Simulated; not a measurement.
YbS: the effect of functional

The system is YbS.

```
Yb S
1.0
     0.00000    2.89417    2.89417
     2.89417    0.00000    2.89417
     2.89417    2.89417    0.00000
Yb S
1 1
Direct
  0.50000 0.50000 0.50000
  0.00000 0.00000 0.00000
```

The cell isn't the ideal one: volume scaled by 1.06.

Alike in all runs:

| Quantity | Value |
| --- | --- |
| Program | unnamed code |
| Task | single point |
| Potentials or basis | all-electron LAPW, scalar-relativistic |
| Cutoff | 221 eV (chosen from the basis error) |
| Basis error allowed | 0.001 eV/atom |
| k mesh | 8 × 8 × 8 |
| Occupations | fermi-dirac, width 0.05 eV |
| Spin | collinear spin, ferromagnetic start |
| Starting moments | [1.0, 0.0] μB |

| functional | pressure (GPa) |
| --- | --- |
| LDA | ? |
| PBEsol | -8.3 |
| r2SCAN | -6.3 |

Question: What does the run with functional LDA give?

Answer: Pressure -10.5 GPa.

Caveats: an open f shell can end in a state above the lowest; the starting moments weren't kept.

Runs at the PBE level aren't shown here.

Wall-clock times with 2 atoms in the input: LDA single point, 15 s; PBEsol single point, 18 s; r2SCAN single point, 28 s. They ran on 2 threads of Intel Xeon Platinum 8375C (Ice Lake). The times give a sense of scale, and aren't a controlled comparison. The hosts were shared, so the times are rough. The program was a development build.
